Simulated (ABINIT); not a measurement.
The system is TlBr.

```
CELL_PARAMETERS angstrom
3.98000 0.00000 0.00000
0.00000 3.98000 0.00000
0.00000 0.00000 3.98000
ATOMIC_POSITIONS crystal
Tl 0.00000 0.00000 0.00000
Br 0.50000 0.50000 0.50000
```

Base run:

* Program: ABINIT 10.8.3 (patched build)
* Functional: PBEsol
* Potentials or basis: JTH PAW PBE v2.0
* Cutoff: 463 eV
* k mesh: 6 × 6 × 6
* Occupations: fermi-dirac, width 0.05 eV
* Spin: no spin polarisation

Its results: band gap on the k mesh 1.73 eV, direct.

Question: The run is repeated on the same cell with these changes: functional from PBEsol to BP86; k mesh from 6 × 6 × 6 to 7 × 7 × 7. What comes out?

Answer: Band gap on the k mesh 2.31 eV, direct.

Several settings changed at once, so the effect can't be laid on one alone.

Caveats: spin-orbit coupling is left out, which as a rule narrows the gap of such compounds by several tenths of an eV; an odd mesh through Γ misses points on the zone boundary, where band edges often lie (some runs).

Wall-clock times with 2 atoms in the input: PBEsol single point, 20 s; BP86 band structure, 49 s. They ran on one thread of Arm Neoverse V1. Launch command: `abinit run.abi > log 2>&1`. Each time covers all that its run computed. The hosts were shared with other jobs.
